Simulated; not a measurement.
The system is NbC (Niobocarbide).

```xyz
2
Lattice="0.0000 2.2346 2.2346 2.2346 0.0000 2.2346 2.2346 2.2346 0.0000" Properties=species:S:1:pos:R:3 pbc="T T T"
Nb    0.0000    0.0000    0.0000
C     2.2346    2.2346    2.2346
```

* Program: an electronic-structure code
* Task: relaxation of cell and atoms
* Functional: HSEsol
* Potentials or basis: built-in PAW
* Cutoff: 420 eV (not typed: the program's choice for these potentials)
* k mesh: 5 × 5 × 5
* Occupations: fermi-dirac, width 0.05 eV
* Spin: no spin polarisation

At the start: volume 11.16 Å³/atom.

Q: Where does the relaxation end?

A: It ends after 5 steps and the volume is 10.88 Å³/atom (-2.5 %); space group Fm-3m (No. 225, to 0.05 Å).

The path:
| step | energy change (eV) | largest force (eV/Å) | volume (Å³) |
| --- | --- | --- | --- |
| 1 | 0.0000 | 0.0000 | 22.32 |
| 2 | -0.0105 | 0.0000 | 21.42 |
| 3 | -0.0156 | 0.0000 | 21.77 |
| 4 | -0.0156 | 0.0000 | 21.75 |
| 5 | -0.0151 | 0.0000 | 21.75 |

Final structure:
```xyz
2
Lattice="0.0000 2.2156 2.2156 2.2156 0.0000 2.2156 2.2156 2.2156 0.0000" Properties=species:S:1:pos:R:3 pbc="T T T"
Nb    0.0000    0.0000    0.0000
C     2.2156    2.2156    2.2156
```

Caveat: the k mesh is coarse (spacing up to 0.49 Å⁻¹), so the values aren't converged, least of all with exact exchange; the plane-wave basis is chosen anew once the cell has moved, so the energies of steps on either side of that aren't comparable; the PAW data sets come from PBE, with cores solved anew for the run's functional, which leaves a small shift of forces and pressure.

The HSEsol cell relaxation behind this (2 atoms in its input) needed 28 s of wall time on 2 threads of Arm Neoverse V1, with a peak memory of 0.62 GiB. Launch command: `dft run input.yaml --threads 2 --pin off --max-ram 5632MiB --backend cpu --events-out ev --progress --plain --runs-dir out`. The host was shared, so the time is rough. The program was a development build.
